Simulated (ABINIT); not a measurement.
Crystal: ScF3.

```xyz
4
Lattice="4.0125 0.0000 0.0000 0.0000 4.0125 0.0000 0.0000 0.0000 4.0125" Properties=species:S:1:pos:R:3 pbc="T T T"
Sc    0.0000    0.0000    0.0000
F     0.0000    0.0000    2.0062
F     0.0000    2.0062    0.0000
F     2.0062    0.0000    0.0000
```

| Item | Value |
| --- | --- |
| Program | ABINIT 10.8.3 (patched build) |
| Task | relaxation of cell and atoms |
| Functional | PBE |
| Potentials or basis | PseudoDojo NC SR PBE v0.4.1 standard |
| Cutoff | 1143 eV |
| k mesh | 5 × 5 × 5 |
| Occupations | fermi-dirac, width 0.05 eV |
| Spin | no spin polarisation |

At the start: pressure 3.4 GPa; volume 16.15 Å³/atom.

Question: How do energy, volume and symmetry change on relaxing?

Answer: Over 4 steps the energy falls by 6.0 meV/atom and the volume is 16.73 Å³/atom (+3.6 %); space group Pm-3m (No. 221, to 0.05 Å).

The path:
```
step  energy change (eV)  largest force (eV/Å)  pressure (GPa)  volume (Å³)
   1              0.0000                0.0000            3.41        64.60
   2             -0.0121                0.0000            2.35        65.28
   3             -0.0239                0.0000            0.10        66.84
   4             -0.0239                0.0000            0.00        66.91
```

Final structure:
```cif
data_structure
_symmetry_space_group_name_H-M 'P 1'
_symmetry_Int_Tables_number 1
_cell_length_a 4.0597
_cell_length_b 4.0597
_cell_length_c 4.0597
_cell_angle_alpha 90.000
_cell_angle_beta 90.000
_cell_angle_gamma 90.000
_cell_volume 66.91
loop_
_atom_site_label
_atom_site_type_symbol
_atom_site_fract_x
_atom_site_fract_y
_atom_site_fract_z
_atom_site_occupancy
Sc1 Sc 0.00000 0.00000 0.00000 1
F1 F 0.00000 0.00000 0.50000 1
F2 F 0.00000 0.50000 0.00000 1
F3 F 0.50000 0.00000 0.00000 1
```

Run time: the PBE cell relaxation behind this (4 atoms in its input) took 3 min on one thread of Arm Neoverse V1. Command: `abinit run.abi > log 2>&1`. The host was shared, so the time is rough.
